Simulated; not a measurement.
Settings and field gradients in SrAl₂S₄

Cell: a Materials Project structure (computed, not necessarily an observed phase).

Space group Cccm (No. 66); a = 5.9309, b = 10.5462, c = 10.5869 Å.

| site | Wyckoff | site symmetry | x | y | z |
| --- | --- | --- | --- | --- | --- |
| Sr | 4b | 222 | 0.5000 | 0.0000 | 0.7500 |
| Al | 8l | ..m | 0.5011 | 0.7394 | 0.5000 |
| S7 | 8l | ..m | 0.2659 | 0.9108 | 0.5000 |
| S11 | 8k | ..2 | 0.2500 | 0.7500 | 0.8389 |

One atom of each set is listed; the run and its k-mesh use a cell of 14 atoms with edges of 6.05, 6.05, 10.59 Å.

Reference run. All values are calculated (DFT, PBE, plane waves and PAW, scalar-relativistic, 420 eV cutoff, Γ-centred 6×6×3 k-points, Fermi–Dirac smearing 0.02 eV), not measured.

It gives V_zz (10²¹ V/m²) S11 -4.65 (η 0.74), Sr 3.72 (η 0.32), Al -1.30 (η 0.26), among others. Each of these runs changes the input as listed (caps on SCF iterations aside):

A. accuracy: not typed → high; scf.occupations.width: 0.02 → not typed; scf.occupations.method: fermi_dirac → tetrahedron_uncorrected
B. basis.ecutwfc: not typed → 250 eV

Task: Which of these changes matter for the gradients?

Result: 

| run | S11 V_zz (η) | Sr V_zz (η) | Al V_zz (η) | largest change of a gradient tensor, all atoms | note |
| --- | --- | --- | --- | --- | --- |
| A | -4.65 (0.74) | 3.72 (0.32) | -1.30 (0.26) | 0.00 | converged |
| B | -4.56 (0.76) | 3.53 (0.33) | -1.33 (0.26) | 0.19 | converged; cutoff below the recommended one |

Run B moves them most, on Sr (V_zz from 3.72 to 3.53).

On the reference run: The largest force is 0.3 eV/Å, so the atoms aren't at the calculated equilibrium and relaxing them would move these values. Without spin–orbit coupling (the program notes it for Sr) the gradients can shift by some per cent, and by up to a factor of two, as the program warns.

Run times: 3 timed runs behind this (inputs of 14 atoms) took 21 to 41 s of wall time each, on one thread of Arm Neoverse V1. Launch command: `dft run input.yaml --threads 1 --pin off --max-ram 2560MiB --backend cpu --events-out ev --progress --plain --runs-dir out`. The hosts were shared, and the program was a development build.
